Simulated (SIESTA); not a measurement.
# GeSe under changes of volume

One of the cells (22.594 Å³/atom); the others are scaled copies at fixed shape and fractional positions:

```
Se Ge
1.0
     0.00000    2.82705    2.82705
     2.82705    0.00000    2.82705
     2.82705    2.82705    0.00000
Se Ge
1 1
Direct
  0.50000 0.50000 0.50000
  0.00000 0.00000 0.00000
```

Measurements of this composition are mostly on another form, of space group No. 62.

| Property | Result |
| --- | --- |
| Program | SIESTA 5.4.2 |
| Functional | PBE |
| Potentials or basis | PseudoDojo 0.4 standard (PBE files) |
| Basis | DZP (energy shift 0.002 Ry) |
| Grid cutoff | 800 Ry |
| Energy shift | 0.002 Ry |
| k mesh | 8 × 8 × 8 |
| Occupations | fermi-dirac, width 0.05 eV |
| Spin | no spin polarisation |

| volume (Å³/atom) | energy over the lowest point (meV/atom) | pressure (GPa) | gap on the mesh (eV) |
| --- | --- | --- | --- |
| 20.822 | 94.17 | 10.6 | 0.29 |
| 21.265 | 67.55 | 8.8 | 0.21 |
| 21.708 | 45.49 | 7.1 | 0.13 |
| 22.594 | ? | ? | ? |
| 23.037 | 6.12 | 2.7 | 0.07 |
| 23.481 | 0.00 | 1.6 | 0.13 |

Problem. What does the run at 22.594 Å³/atom give?

Solution. Energy over the lowest point 15.22 meV/atom; pressure 4.0 GPa; gap on the mesh 0.01 eV.

Worked out: A Birch-Murnaghan fit of order 3 (a polynomial in V^(-2/3)) to the other rows has no minimum within the range. It gives 15.40 meV/atom at 22.594 Å³/atom, against the run's 15.22, and -dE/dV = 4.0 GPa, against 4.0.

Energies are extrapolated to zero smearing.

Caveats: semicore shells carry a single zeta, which can move pressures by several GPa and volumes by a few percent; the basis of atomic orbitals isn't converged, which shifts pressures, moduli and gaps.

A mesh can miss the band edges. Spin-orbit coupling on Ge, Se is left out.

Cost: 6 timed runs behind this (PBE single point; inputs of 2 atoms) needed 51 to 58 s of wall time each (median 55 s), on one thread of Arm Neoverse V1. Launch command of the longest: `siesta < GeSe.fdf > GeSe.out 2>&1`. The hosts were shared with other jobs, which can slow a run.
